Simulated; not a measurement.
# SnSeS: the cost of one run

Program: an electronic-structure code. Level of theory: DFT PBE, scalar-relativistic, plane waves, PAW. These are calculated values, not measurements.

## (1) The structure to begin with

Symmetry: P3m1, No. 156, trigonal system. The conventional cell has a = 3.760 Å, b = 3.760 Å, c = 6.364 Å, α = 90.00°, β = 90.00°, γ = 120.00°. Sn (site symmetry 3m) has 3 S at 2.61 Å and 3 Se at 2.69 Å as nearest neighbours. Se (site symmetry 3m) has 3 Sn at 2.69 Å as nearest neighbours. Around S (site symmetry 3m) lie 3 Sn at 2.61 Å.

As a file:

```
CELL_PARAMETERS angstrom
3.76020 0.00000 0.00000
-1.88010 3.25643 0.00000
0.00000 0.00000 6.36403
ATOMIC_POSITIONS crystal
Sn 0.33333 0.66667 0.00765
Se 0.00000 0.00000 0.75771
S 0.66667 0.33333 0.23464
```

The structure comes from the Materials Project (structure only).

## (2) A distortion that keeps the symmetry

What differs from the listed cell: strain xx, yy, zz, yz, xz, xy = -2.0, -2.0, +4.0, +0.0, +0.0, +0.0 %; atoms moved by 0.06 Å root mean square, at most 0.07 Å.

Contents of input.yaml:

```yaml
crystal:
  lattice:
    - [3.6864651349, 0.0, 0.0]
    - [-1.8432325674, 3.1925724569, 0.0]
    - [0.0, 0.0, 6.6210679802]
  atoms:
    - { symbol: Sn, position: [0.33333333, 0.66666667, -0.0038023904] }
    - { symbol: Se, position: [0.0, 0.0, 0.7693532728] }
    - { symbol: S, position: [0.66666667, 0.33333333, 0.2344501176] }
basis:
  ecutwfc: 420
kpoints:
  mp_grid: { grid: [9, 9, 4] }
hamiltonian:
  xc: pbe
scf:
  occupations: { method: gaussian, width: 0.02 }
output:
  forces: true
  stress: true
  eigenvalues: true
  populations: true
```

What time and memory should one allow on 1 thread of an Arm CPU, shared host?

About 8.9 s, with a peak of 0.38 GiB.
